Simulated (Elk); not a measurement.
How settings move the results for NbRh

```xyz
2
Lattice="2.8567 0.0000 0.0000 0.0000 2.8567 0.0000 0.0000 0.0000 3.8804" Properties=species:S:1:pos:R:3 pbc="T T T"
Nb    0.0000    0.0000    0.0000
Rh    1.4283    1.4283    1.9402
```

Atom numbers follow the list: Nb1, Rh2.

The cell is the one relaxed in the Materials Project (mp-1963), not relaxed further here; entries there can be hypothetical.

Sphere radii of the base run: Nb 2.44, Rh 2.44 bohr.

The calculation used DFT, PBE, all-electron APW+lo, Dirac cores, scalar-relativistic bands (Elk 11.2.3 with local patches).

Sampling and basis: a Γ-centred 11×11×9 k mesh, Fermi–Dirac smearing of 0.0272 eV, R·Kmax = 8 on the mean sphere radius, lmax = 10, no spin polarisation; no run of a second program bears this one out, and levels, gaps and moments can depend on Elk's basis and start. One setting is then changed at a time.

```csv
basis extension,free energy less the base's (meV/atom),Vzz Rh2 (10²¹ V/m²),Nb1 1s below the Fermi level (eV),charge in the sphere of Nb1 (e),loops,basis size at Γ
as above (base),0.0,2.61,18796.52,38.801,18,159
nxlo = 1,?,2.68,18796.52,38.802,18,173
nxlo = 2 with conduction local orbitals,?,2.60,18796.52,38.802,18,319
```

Q: Fill in "free energy less the base's (meV/atom)" for the row "nxlo = 2 with conduction local orbitals".

A: -17.8.

Q: What belongs in the row "nxlo = 1", column "free energy less the base's (meV/atom)"?

A: -14.3.

Time and hardware: 3 timed runs behind this (inputs of 2 atoms) needed 63 to 86 s of wall time each, on one thread of Arm Neoverse V1 (where recorded). Launch command of the longest: `OMP_NUM_THREADS=1 elk`. Some hosts were shared with other jobs.
